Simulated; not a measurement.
# ZnSnO3: from supercell energies to defect levels (Mg on the Zn site)

All numbers below come from DFT PBE, scalar-relativistic, plane waves, PAW. Run with 420 eV cutoff, 2×2×2 k-mesh, shifted by half a step, Gaussian smearing of 0.01 eV, collinear spin in charge +1, -1 alone.

Host crystal, relaxed:

```
CELL_PARAMETERS angstrom
2.67114 1.54219 4.73664
-2.67114 1.54219 4.73664
0.00000 -3.08437 4.73664
ATOMIC_POSITIONS crystal
Zn 0.28340 0.28340 0.28340
Zn 0.78340 0.78340 0.78340
Sn 0.00186 0.00186 0.00186
Sn 0.50186 0.50186 0.50186
O 0.89330 0.21338 0.60666
O 0.60666 0.89330 0.21338
O 0.21338 0.60666 0.89330
O 0.10666 0.71338 0.39330
O 0.71338 0.39330 0.10666
O 0.39330 0.10666 0.71338
```

The Mg on the Zn site was set at (0.283, 0.283, 0.283) of the host cell, in a supercell of 40 sites (468 Å³), relaxed at fixed cell in each charge q, from a start with the atoms near it displaced at random. The host's Kohn–Sham gap is 1.10 eV and its static dielectric constant 18.6 (mean). For each charge: the supercell's free energy over the neutral one with q electrons exchanged at the valence band top, F(q) − F(0) + qE_v; the image-charge term; and the term that aligns the potential far from the defect with the host's.

```
 q F(q) − F(0) + qE_v (eV) image charge (eV) alignment (eV)
+1                    0.163              0.148          -0.218
 0                    0.000              0.000           0.000
-1                    2.464              0.148          -0.030
```

Question: Add the terms and find the levels between neighbouring charges, ε(q/q′) = [A(q′) − A(q)]/(q − q′), with and without the two corrections.

Answer: A(q): 0.094 eV for +1, 0.000 eV for 0, 2.582 eV for -1.
| level | corrected (eV over E_v) | uncorrected (eV) |
| --- | --- | --- |
| (+1/0) | -0.09 | -0.16 |
| (0/-1) | 2.58 | 2.46 |

As a check, a point charge in a simple cubic cell of this volume has q²αe²/(2εL) = 0.142 q² eV (e² = 14.40 eV Å, α = 2.837, L = 7.77 Å); the shape of the real cell and the anisotropy of ε can change it somewhat. The term grows as q², so it pushes donor levels down and acceptor levels up. The program doubts the alignment for q = +1, -1, so levels beside it are uncertain by about that term.

Question: Which of these charges is lowest with the Fermi level at the valence band top, at mid-gap and at the conduction band bottom?

Answer: The line A(q) + qE_F that lies lowest gives the charge: 0 at E_F = 0.00 eV, 0 at E_F = 0.55 eV, 0 at E_F = 1.10 eV. (+1/0) and (0/-1) fall outside this Kohn–Sham gap, so the change of charge isn't reached within it; the real gap is usually wider and may hold a localised level, while a level that comes from a carrier in the host's bands only marks the band edge and moves with it. In charge +1, -1 the cell has partly filled levels, from a carrier spread over the host's bands, a defect level that the small cell broadens into a band, or a degenerate defect level, so the levels beside it are doubtful. In charge +1 the extra carrier may sit in the host's bands, sampled away from their edge; a term of -0.09 eV would put the level beside it at that edge (it also undoes corrections that don't apply to a spread carrier) and isn't included above. In charge -1 the extra carrier may sit in the host's bands, sampled away from their edge; a term of -1.48 eV would put the level beside it at that edge (it also undoes corrections that don't apply to a spread carrier) and isn't included above. Charges beyond those computed could lie lower near the band edges.

Question: The neutral defect forms at -2.76 eV with atoms taken from and returned to the elements. What are the formation energies at those three Fermi levels, and what share of sites would hold the defect at 1200 K with E_F at mid-gap, if the host still stood at that temperature?

Answer: E_f = E_f(0) + A(q) + qE_F = -2.76, -2.76, -2.76 eV. With E_f this low the dilute formula fails: it would go in as a solid solution, not as isolated defects, or these chemical potentials lie outside the host's range of stability. Both elements stand at their elemental potentials, a limit that the host or competing compounds often put out of reach. The small cell and the narrow Kohn–Sham gap leave errors of tenths of an eV or more.

Mg on the Zn site stays neutral at all three Fermi levels considered, as expected of an isovalent substitution: Mg²⁺ replaces Zn²⁺ without leaving a carrier behind. Its empty 3s states are expected to lie well above the conduction band bottom, so no electron trap is expected either. Among the charges computed, nothing points to Mg as a source of doping.

The value of 2.58 eV for (0/-1) is therefore no deep acceptor level. It probably reflects the steep dispersion of a conduction band with much Sn 5s character, where an electron placed away from the minimum costs far more than one at the edge. The flatter O 2p valence band would make the corresponding error for a hole much smaller.

The formation energy of -2.76 eV chiefly expresses the greater affinity of Mg for oxygen, since Mg metal displaces Zn metal from the oxide. It doesn't measure solubility against MgO, which would bind much of that energy itself. Whether a hole could self-trap on oxygen near Mg also remains open, as a semilocal functional tends to favour spread-out holes.

Time and hardware: 8 of the runs behind this (inputs of 2 to 40 atoms) took 5.3 s to 4.2 min of wall time each (median 26 s), on 1 to 4 threads of Arm Neoverse V2 (where recorded). For example: PBE single point, 13 s on 4 threads; PBE relaxation (3 runs), 2.1 to 4.2 min each on 4 threads. Launch command of the longest: `dft run input.yaml --threads 4 --pin off --max-ram 10240MiB --backend cpu --events-out ev --progress --plain --runs-dir out`. This isn't a like-for-like benchmark. Some machines were shared, and the program was a development build.
